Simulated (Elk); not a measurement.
**TaRu: changing the volume of the cell**

```cif
data_structure
_symmetry_space_group_name_H-M 'Pm-3m'
_symmetry_Int_Tables_number 221
_cell_length_a 3.1870
_cell_length_b 3.1870
_cell_length_c 3.1870
_cell_angle_alpha 90.000
_cell_angle_beta 90.000
_cell_angle_gamma 90.000
_cell_volume 32.37
loop_
_atom_site_label
_atom_site_type_symbol
_atom_site_symmetry_multiplicity
_atom_site_Wyckoff_symbol
_atom_site_fract_x
_atom_site_fract_y
_atom_site_fract_z
_atom_site_occupancy
Ta1 Ta 1 b 0.50000 0.50000 0.50000 1
Ru1 Ru 1 a 0.00000 0.00000 0.00000 1
```

Kept alike: task band structure; functional PBEsol; k mesh 8 × 8 × 8; occupations fermi-dirac, width 0.05 eV; no spin polarisation. Program: Elk, all-electron APW+lo. The mesh is that of the run's cell of 2 atoms. No spin-orbit coupling.

| volume of cell, f (times the cell shown) | free energy over the lowest row (meV/atom) |
| --- | --- |
| 0.85 | 213.75 |
| 0.9 | 57.20 |
| 0.95 | 0.00 |
| 1 | 21.60 |
| 1.05 | 101.67 |
| 1.1 | 225.07 |

The cell shown is the unstrained one; x, y and z are its Cartesian axes; atoms keep their fractions. For a metal such a mesh leaves the last digits unconverged.

The free energy is lowest at 0.95, and 225.07 meV an atom higher at 1.1.

Timing: 6 timed runs behind this (PBEsol band structure; inputs of 2 atoms) took 21 to 23 s of wall time each (median 21 s), on 2 threads of Arm Neoverse V2. Launch command: `OMP_NUM_THREADS=2 elk`. The hosts were shared, so the times are rough.
